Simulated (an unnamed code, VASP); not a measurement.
This is a calculation of TaS2 for the unnamed code.

Contents of input.yaml:

```yaml
crystal:
  lattice:
    - [3.3385202152, 0.0, 0.0]
    - [-1.6692601076, 2.8912433174, 0.0]
    - [0.0, 0.0, 12.55107349]
  atoms:
    - { symbol: Ta, position: [0.0, 0.0, 0.75] }
    - { symbol: Ta, position: [0.0, 0.0, 0.25] }
    - { symbol: S, position: [0.3333333333, 0.6666666667, 0.37346722] }
    - { symbol: S, position: [0.6666666667, 0.3333333333, 0.87346722] }
    - { symbol: S, position: [0.6666666667, 0.3333333333, 0.62653278] }
    - { symbol: S, position: [0.3333333333, 0.6666666667, 0.12653278] }
hamiltonian:
  xc: pbesol
  pseudopotentials: { kind: paw }
  dispersion: d3bj
kpoints:
  mp_grid: { grid: [9, 9, 3] }
scf:
  occupations: { method: fermi_dirac, width: 0.05 }
output:
  forces: true
  stress: true
relax:
  f_tol: 0.01
  max_steps: 40
  cell: { stress_tol: 0.05 }
```

Potentials or basis: unnamed-code PAW.

Command:

```bash
$ dft run input.yaml --threads 2 --pin off --max-ram 5632MiB --backend cpu --events-out ev --progress --plain --runs-dir out
```

Q: Translate it to VASP 6.6.1. Potentials there: VASP PAW PBE potentials, release 64 (Ta_pv, S).

A: As run (the cutoff follows the program's own potentials):

File INCAR:

```
SYSTEM = TaS2
ALGO = Normal
EDIFF = 1E-6
EDIFFG = -0.01
ENCUT = 600
GGA = PS
IBRION = 2
ISIF = 3
ISMEAR = -1
IVDW = 12
LASPH = .True.
LCHARG = .False.
LREAL = .False.
LWAVE = .False.
NELM = 80
NSW = 40
PREC = Accurate
SIGMA = 0.05
```

The input KPOINTS:

```
k-points
0
Gamma
  9 9 3
  0 0 0
```

Contents of POSCAR:

```
TaS2
1.0
    3.3385202152      0.0000000000      0.0000000000
   -1.6692601076      2.8912433174      0.0000000000
    0.0000000000      0.0000000000     12.5510734900
Ta S
2 4
Direct
    0.0000000000      0.0000000000      0.7500000000
    0.0000000000      0.0000000000      0.2500000000
    0.3333333333      0.6666666667      0.3734672200
    0.6666666667      0.3333333333      0.8734672200
    0.6666666667      0.3333333333      0.6265327800
    0.3333333333      0.6666666667      0.1265327800
```

Potentials or basis: VASP PAW PBE potentials, release 64 (Ta_pv, S).

Launch:

```console
$ cat potpaw_PBE.64/Ta_pv/POTCAR potpaw_PBE.64/S/POTCAR > POTCAR
$ mpirun -np 1 vasp_std > vasp.out
```

Both were run:

|  | VASP | unnamed code | unnamed code less VASP |
| --- | --- | --- | --- |
| relaxed volume (Å³/atom) | 17.25 | 17.23 | -0.023 |
| relaxed cell length with the largest relative difference (Å) | 3.260 | 3.258 | -0.0015 |
| energy change over the relaxation (meV/atom) | -55 | -56 | -1.5 |

The two sets of potentials don't hold the same shells in valence.

Caveats: the PAW data sets were made with another functional, which shifts forces and pressure a little (VASP); the plane-wave basis is chosen anew once the cell has moved, so the energies of steps on either side of that aren't comparable (unnamed code); the PAW data sets come from PBE, with cores solved anew for the run's functional, which leaves a small shift of forces and pressure (unnamed code). The runs have no spin-orbit coupling, so splittings on Ta are missing.

Cost of the runs:

|  | unnamed code | VASP |
| --- | --- | --- |
| wall time | 80 s | not given |
| run on | 2 threads | 1 core |
| processor | Intel Xeon at 2.5 GHz (Skylake/Cascade Lake) | Intel Xeon Platinum 8559C (Emerald Rapids) |
| launch command | `dft run input.yaml --threads 2 --pin off --max-ram 5632MiB --backend cpu --events-out ev --progress --plain --runs-dir out` | `mpirun -np 1 vasp_std > vasp.out` |

Each time is that of a single run on a host shared with other jobs, which can slow it. The unnamed code's time covers its whole relaxation, of 8 steps. The unnamed code was a development build. These times show the scale of the cost.
